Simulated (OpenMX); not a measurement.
## MoSe2: equation of state with PBE

MoSe2:

```
CELL_PARAMETERS angstrom
3.28800 0.00000 0.00000
-1.64400 2.84749 0.00000
0.00000 0.00000 12.90000
ATOMIC_POSITIONS crystal
Mo 0.66667 0.33333 0.75000
Mo 0.33333 0.66667 0.25000
Se 0.66667 0.33333 0.37500
Se 0.33333 0.66667 0.87500
Se 0.66667 0.33333 0.12500
Se 0.33333 0.66667 0.62500
```

| Item | Value |
| --- | --- |
| Program | OpenMX 3.8.5 |
| Task | equation of state |
| Functional | PBE |
| Potentials or basis | OpenMX 2013 PBE set, Mo7.0-s3p2d1, Se7.0-s3p2d1, fixed grid of 35 × 35 × 160 points |
| k mesh | 9 × 9 × 3 |
| Occupations | fermi-dirac, width 0.05 eV |
| Spin | no spin polarisation |

| Item | Value |
| --- | --- |
| Equilibrium volume | 21.74 Å³/atom (rough: see the caveat) |
| Bulk modulus at fixed shape and positions | 113 GPa (rough) |

Energy against volume, from the lowest point:
```tsv
volume (Å³/atom)	energy (meV/atom)
18.922	162.83
19.324	114.36
19.727	75.60
20.129	45.61
20.532	23.50
20.935	8.53
21.337	0.00
```

Caveat: the minimum lies near or beyond the end of the volumes run; volumes in these bases differ from converged ones by about 1 %, for some elements by several; the cell was scaled at fixed shape and fractional positions, which overstates the stiffness of a crystal with free parameters, most of all of layers and chains; this functional lacks dispersion, which binds the layers, so the pressure and a relaxed spacing across them are unreliable; the basis of atomic orbitals isn't converged, which shifts pressures, moduli and gaps.
